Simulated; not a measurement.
PrSi2Rh2:

```
Pr Rh Si
1.0
    -2.05324    2.05324    5.09116
     2.05324   -2.05324    5.09116
     2.05324    2.05324   -5.09116
Pr Rh Si
1 2 2
Direct
  0.00000 0.00000 0.00000
  0.25000 0.75000 0.50000
  0.75000 0.25000 0.50000
  0.37338 0.37338 0.00000
  0.62662 0.62662 0.00000
```

The cell is a database's computed one.

Alike in all runs: program unnamed; functional PBEsol; potentials or basis built-in PAW; cutoff 420 eV (not typed: the program's choice for these potentials); k mesh 9 × 9 × 9; occupations fermi-dirac, width 0.05 eV.

Starts and where they ended:

```tsv
start	free energy over the lowest (meV/atom)	net moment (μB)	site or absolute moments (μB)	gap
collinear spin, random start of up to 1.47 μB	0.0	-2.14	Pr -2.02; Rh +0.01; Si +0.00	none (metal or under the smearing width)
collinear spin, ferrimagnetic start of up to 2 μB	0.0	2.14	Pr +2.02; Rh -0.01; Si -0.00	none (metal or under the smearing width)
no spin polarisation	98.2	-	-	none (metal or under the smearing width)
collinear spin, antiferromagnetic start of up to 2 μB	0.0	2.14	Pr +2.02; Rh -0.01; Si -0.00	none (metal or under the smearing width)
collinear spin, ferromagnetic start of up to 3.5 μB	0.0	2.14	Pr +2.02; Rh -0.01; Si -0.00	none (metal or under the smearing width)
collinear spin, ferromagnetic start of up to 2 μB	0.0	2.14	Pr +2.02; Rh -0.01; Si -0.00	none (metal or under the smearing width)
```

Allowing spin polarisation gains 98 meV/atom. A still lower state may exist.

Caveats: without U or exact exchange the f levels are misplaced, which can close gaps and shift moments and volumes; the magnetic or orbital state may not be the lowest (some runs); spin-orbit coupling is left out, which moves the levels of the heavy elements (some runs).

Cost: 6 timed runs behind this (PBEsol single point; inputs of 5 atoms) took 11 s to 2.1 min of wall time each (median 93 s), on 1 to 2 threads of AMD EPYC 7R13 (Zen 3) or Intel Xeon at 2.3 GHz. Launch command of the longest: `dft run input.yaml --threads 1 --pin off --max-ram 3584MiB --backend cpu --events-out ev --progress --plain --runs-dir out`. The hosts were shared, and the program was a development build.
